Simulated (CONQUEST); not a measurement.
Wanted: the native input for a CONQUEST 1.3 run.

```
Task                : single point
Functional          : PBE
Potentials or basis : PseudoDojo NC PBE, DZP, multi-site functions of range 10 bohr, grid cutoff 120 Ha
k mesh              : 8 × 8 × 6
Occupations         : fermi-dirac, width 0.05 eV
Spin                : no spin polarisation
Solver              : diagonalisation
SCF tolerance       : 1e-06
```

BP:

```
P B
1.0
     3.20885    0.00000    0.00000
     0.00000    3.20885    0.00000
     0.00000    0.00000    4.53800
P B
2 2
Direct
  0.49849 0.99955 0.75510
  0.99849 0.49955 0.25510
  0.49720 0.49063 0.49967
  0.99720 0.99063 0.99967
```

The cell isn't the ideal one: atoms moved at random, drawn with an rms of 0.05 Å.

One way to write it, as run:

Conquest_input

```
IO.Title BP
IO.Coordinates coords.dat
IO.FractionalAtomicCoords T
IO.Iprint 2
IO.Iprint_init 1
General.NumberOfSpecies 2
General.PseudopotentialType hamann
AtomMove.TypeOfRun static
AtomMove.FullStress T
Grid.GridCutoff 120
DM.SolutionMethod diagon
Diag.MPMesh T
Diag.GammaCentred T
Diag.MPMeshX 8
Diag.MPMeshY 8
Diag.MPMeshZ 6
Diag.kT 0.00183747
minE.SCTolerance 1e-6
Basis.MultisiteSF T
Multisite.LFD T
Multisite.Smear T
SC.MaxIters 100
IO.AtomChargeOutput T
%block ChemicalSpeciesLabel
1 30.970 P
2 10.810 B
%endblock
%block P
Atom.NumberOfSupports 4
Atom.MultisiteRange 10
Atom.LFDRange 10
%endblock
%block B
Atom.NumberOfSupports 4
Atom.MultisiteRange 10
Atom.LFDRange 10
%endblock
```

coords.dat

```
    6.0638487578     0.0000000000     0.0000000000
    0.0000000000     6.0638487578     0.0000000000
    0.0000000000     0.0000000000     8.5755771536
4
  0.4984895000   0.9995495000   0.7551005000 1 T T T
  0.9984895000   0.4995495000   0.2551005000 1 T T T
  0.4972020000   0.4906260000   0.4996730000 2 T T T
  0.9972020000   0.9906260000   0.9996730000 2 T T T
```

Potentials or basis: PseudoDojo NC PBE, DZP, multi-site functions of range 10 bohr, grid cutoff 120 Ha.

Run with:

```bash
$ Conquest
```

Results of the run:

```yaml
Pressure: 3.8 GPa
Largest_force: 0.692 eV/Å
Band_gap_on_the_k_mesh: 0.92 eV
Mulliken_charges: P +0.46; B -0.46 e
```

Caveat: Mulliken charges move with the basis; multi-site functions contract the basis, which raises the energy a little and makes forces and stress less exact; the basis of atomic orbitals isn't converged, which shifts pressures, moduli and gaps.

It took 66 s on 1 thread of Intel(R) Xeon(R) 6975P-C (Granite Rapids) (shared host), peak memory 0.54 GiB.
